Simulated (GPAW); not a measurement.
The system is SrNbO3.

```
Nb Sr O
1.0
     4.06969    0.00000    0.00000
     0.00000    4.06969    0.00000
     0.00000    0.00000    4.06969
Nb Sr O
1 1 3
Direct
  0.00000 0.00000 0.00000
  0.50000 0.50000 0.50000
  0.50000 0.00000 0.00000
  0.00000 0.00000 0.50000
  0.00000 0.50000 0.00000
```

The cell comes from a database or a generator and needn't be the stable form of this composition.

- Program: GPAW 26.7.0
- Task: relaxation of cell and atoms
- Functional: PBEsol
- Dispersion: D3(BJ)+ATM
- Potentials or basis: PAW data sets generated in the run's folder for this functional
- Cutoff: 800 eV
- Basis: pw
- k mesh: 6 × 6 × 6
- Occupations: fermi-dirac, width 0.05 eV
- Spin: no spin polarisation

At the start: pressure -10.1 GPa; volume 13.48 Å³/atom.

Task: How do energy, volume and symmetry change on relaxing?

Result: Over 4 steps the energy falls by 25.2 meV/atom and the volume is 12.71 Å³/atom (-5.7 %); space group Pm-3m (No. 221, to 0.05 Å).

Step by step:
| step | energy change (eV) | largest force (eV/Å) | pressure (GPa) | volume (Å³) |
| --- | --- | --- | --- | --- |
| 1 | 0.0000 | 0.0000 | -10.13 | 67.40 |
| 2 | -0.0290 | 0.0000 | -9.01 | 66.91 |
| 3 | -0.1252 | 0.0000 | 0.75 | 63.31 |
| 4 | -0.1260 | 0.0000 | -0.05 | 63.56 |

Final structure:
```
CELL_PARAMETERS angstrom
3.99090 0.00000 0.00000
0.00000 3.99090 0.00000
0.00000 0.00000 3.99090
ATOMIC_POSITIONS crystal
Nb 0.00000 0.00000 0.00000
Sr 0.50000 0.50000 0.50000
O 0.50000 0.00000 0.00000
O 0.00000 0.00000 0.50000
O 0.00000 0.50000 0.00000
```

Caveat: the real-space grid changes only in steps as the cell moves; an odd number of electrons without spin polarisation forces a metal; a magnetic or distorted state may lie lower; pairwise dispersion overbinds metals, which lowers pressure and volume.

Time and hardware: the GPAW run behind this (5 atoms in its input) needed 2.4 min on one thread of Arm Neoverse V2. The host was shared with other jobs, which can slow a run.
